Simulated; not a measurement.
The system is SiTe2.

```
CELL_PARAMETERS angstrom
3.80047 0.00000 0.00000
-1.90024 3.29130 0.00000
0.00000 0.00000 7.07909
ATOMIC_POSITIONS crystal
Te 0.66667 0.33333 0.22659
Te 0.33333 0.66667 0.77341
Si 0.00000 0.00000 0.00000
```

The cell comes from a database or a generator and needn't be the stable form of this composition.

| Quantity | Value |
| --- | --- |
| Program | unnamed code |
| Task | relaxation of cell and atoms |
| Functional | PBEsol |
| Potentials or basis | built-in PAW |
| Cutoff | 420 eV (not typed: the program's choice for these potentials) |
| k mesh | 8 × 8 × 4 |
| Occupations | fermi-dirac, width 0.05 eV |
| Spin | no spin polarisation |

At the start: volume 29.52 Å³/atom.

Question: Where does the relaxation end?

Answer: It ends after 7 steps and the volume is 27.35 Å³/atom (-7.3 %); space group P-3m1 (No. 164, to 0.05 Å).

The path:
```csv
step,energy change (eV),largest force (eV/Å),volume (Å³)
1,0.0000,0.0793,88.55
2,-0.0293,0.0917,83.50
3,-0.0311,0.0220,83.16
4,-0.0321,0.0221,82.76
5,-0.0326,0.0036,82.32
6,-0.0327,0.0017,82.04
7,-0.0317,0.0018,82.04
```

Final structure:
```
Te Si
1.0
     3.73702    0.00000    0.00000
    -1.86851    3.23636    0.00000
     0.00000    0.00000    6.78342
Te Si
2 1
Cartesian
  1.8685 1.0788 1.6240
  0.0000 2.1576 5.1595
  0.0000 0.0000 0.0000
```

Caveat: the plane-wave basis is chosen anew once the cell has moved, so the energies of steps on either side of that aren't comparable; this functional lacks dispersion, which binds the layers, so the pressure and a relaxed spacing across them are unreliable; the PAW data sets come from PBE, with cores solved anew for the run's functional, which leaves a small shift of forces and pressure.

Timing: the PBEsol cell relaxation behind this (3 atoms in its input) needed 31 s of wall time on 2 threads of Intel Xeon at 2.5 GHz (Skylake/Cascade Lake), with a peak memory of 0.44 GiB. The command was `dft run input.yaml --threads 2 --pin off --max-ram 5632MiB --backend cpu --events-out ev --progress --plain --runs-dir out`. The host was shared, so the time is rough. The program was a development build.
